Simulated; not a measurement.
## NaAg$_{2}$ under pressure: fit and missing row

NaAg$_{2}$, Fd-3m, a = 7.851 Å. The structure is a COD entry; whether it is the stable form wasn't checked. The program: PBEsol, PAW, 420 eV, Γ-centred 8×8×8 mesh on 6 atoms, Gaussian smearing 0.10 eV; no spin polarisation. Cell and atoms are relaxed at each pressure, and no other structure is tried, so the rows at high pressure may lie past a change of phase.

| V (Å³/atom) | P (GPa) |
| --- | --- |
| 14.830 | 40.01 |
| 16.470 | 20.00 |
| 17.808 | 9.99 |
| 18.772 | 5.00 |
| 19.531 | 2.00 |
| 20.161 | -0.01 |
| ? | -2.00 |

Question: Take V0 = 20.161 Å³/atom, count pressures from its P0 = -0.01 GPa, fit the third-order Birch–Murnaghan form to the other rows, and predict the missing volume.

Answer: With the Eulerian strain f = ½[(V0/V)^(2/3) − 1] and y = (P − P0)/[3f(1 + 2f)^(5/2)], the form is the line y = B0 + 1.5 B0 (B0′ − 4) f. Rows (f, y): 0.11360, 70.4; 0.07216, 66.0; 0.04313, 62.8; 0.02437, 60.8; 0.01070, 59.4. Means f = 0.05279, y = 63.880; Σ(Δf)² = 0.006746, ΣΔfΔy = 0.7241; the slope is their ratio. y = 58.21 + 107.3 f GPa, so B0 = 58.2 GPa and B0′ = 4 + 2 × (107.3)/(3 × 58.21) = 5.23. P = -2.00 GPa is met at f = -0.01242 (y = 56.88), so V = V0 (1 + 2f)^(−3/2) = 20.936 Å³/atom. The run gave 20.942 Å³/atom, so the fit is 0.006 Å³/atom too low, a small miss on the scale of the series.

The mesh isn't the same in all rows (8×8×8, 10×10×10).

Cost: 7 of the runs behind this (inputs of 6 atoms) took 35 to 69 s of wall time each (median 42 s), on one thread of Arm Neoverse V1. Of these: PBEsol cell relaxation, 43 s. Launch command: `dft run input.yaml --threads 1 --pin off --max-ram 2560MiB --backend cpu --events-out ev --progress --plain --runs-dir out`. The hosts were shared, and the program was a development build.
